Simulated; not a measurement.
**KNiF3: the effect of starting spin order**

KNiF3:

```
CELL_PARAMETERS angstrom
4.00000 0.00000 0.00000
0.00000 4.00000 0.00000
0.00000 0.00000 4.00000
ATOMIC_POSITIONS crystal
Ni 0.50000 0.50000 0.50000
K 0.00000 0.00000 0.00000
F 0.50000 0.00000 0.50000
F 0.00000 0.50000 0.50000
F 0.50000 0.50000 0.00000
```

Alike in all runs:

- Program: an electronic-structure code
- Task: single point
- Functional: PBEsol
- Potentials or basis: built-in PAW
- Cutoff: 420 eV (not typed: the program's choice for these potentials)
- k mesh: 7 × 7 × 7
- Occupations: fermi-dirac, width 0.05 eV

```tsv
starting spin order	spin	starting moments	energy over the lowest run (meV/atom)	final net moment (μB)	final largest site moment (μB)
spin off	no spin polarisation	-	?	?	?
fm	collinear spin, ferromagnetic start	[1.0, 0.0, 0.0, 0.0, 0.0] μB	0.0	2.00	1.67
random	collinear spin, random start	[-0.61, 0.0, 0.0, 0.0, 0.0] μB	0.0	-2.00	1.67
ferromagnetic start, larger moments	collinear spin, ferromagnetic start	[2.5, 0.0, 0.0, 0.0, 0.0] μB	0.0	2.00	1.67
```

What does the run with starting spin order spin off give?

Energy over the lowest run 53.9 meV/atom; final net moment 0.00 μB; final largest site moment 0.00 μB.

Caveats: a cell with one magnetic atom can't hold antiferromagnetic order, which such compounds often take (some runs).

Run times: 4 timed runs behind this (PBEsol single point; inputs of 5 atoms) needed 2 to 21 s of wall time each, on 2 threads of Arm Neoverse V1. Launch command: `dft run input.yaml --threads 2 --pin off --max-ram 5632MiB --backend cpu --events-out ev --progress --plain --runs-dir out`. The hosts were shared, so the times are rough. The program was a development build.
